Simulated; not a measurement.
# TlCu2S2: the cost of one run

Program: an electronic-structure code. Level of theory: DFT PBE, PAW, plane waves, scalar-relativistic. These are calculated values, not measurements.

### 1 The system as given

The structure is tetragonal, space group I4/mmm (No. 139). Conventional cell: a = 3.777 Å, b = 3.777 Å, c = 13.379 Å, α = 90.00°, β = 90.00°, γ = 90.00°. Tl (site symmetry 4/mmm) has 8 S at 3.26 Å as nearest neighbours. Cu (site symmetry -4m2) has 4 S at 2.39 Å and 4 Cu at 2.67 Å as nearest neighbours. Around S (site symmetry 4mm) lie 4 Cu at 2.39 Å and 4 Tl at 3.26 Å.

As a file:

```
Tl Cu S
1.0
    -1.88855    1.88855    6.68955
     1.88855   -1.88855    6.68955
     1.88855    1.88855   -6.68955
Tl Cu S
1 2 2
Direct
  0.00000 0.00000 0.00000
  0.75000 0.25000 0.50000
  0.25000 0.75000 0.50000
  0.36000 0.36000 0.00000
  0.64000 0.64000 0.00000
```

Labels such as S5 number the atoms in the order of the input file.

In a fixed run the two spins have Fermi levels of their own, and the moment is shared at the start among the d and f atoms with one sign. No search for lower states follows.

Site moments are integrals over atomic spheres and don't add up to the total.

### 2 Parallel moments, free total moment

The input, input.yaml:

```yaml
crystal:
  lattice:
    - [-1.88855, 1.88855, 6.68955]
    - [1.88855, -1.88855, 6.68955]
    - [1.88855, 1.88855, -6.68955]
  atoms:
    - { symbol: Tl, position: [0.0, 0.0, 0.0] }
    - { symbol: Cu, position: [0.75, 0.25, 0.5], spin: 1.0 }
    - { symbol: Cu, position: [0.25, 0.75, 0.5], spin: 1.0 }
    - { symbol: S, position: [0.36, 0.36, 0.0] }
    - { symbol: S, position: [0.64, 0.64, 0.0] }
magnetization:
  spin_polarized: true
hamiltonian:
  xc: pbe
  pseudopotentials: { kind: paw }
basis:
  ecutwfc: 420
kpoints:
  mp_grid: { grid: [5, 5, 7] }
scf:
  occupations: { method: fermi_dirac, width: 0.03 }
  lower_state_search: "off"
output:
  forces: true
  stress: true
  write_density: true
  write_potential: true
  elf: true
  volumetric_format: npy
```

Command:

```sh
$ dft run input.yaml --threads 2 --pin off --max-ram 5120MiB --backend cpu --events-out ev --progress --plain --runs-dir out
```

**Question.** How long does this run take on 2 threads of Arm Neoverse V2, shared host, and how much memory does it need?

About 29 s, with a peak of 0.58 GiB.
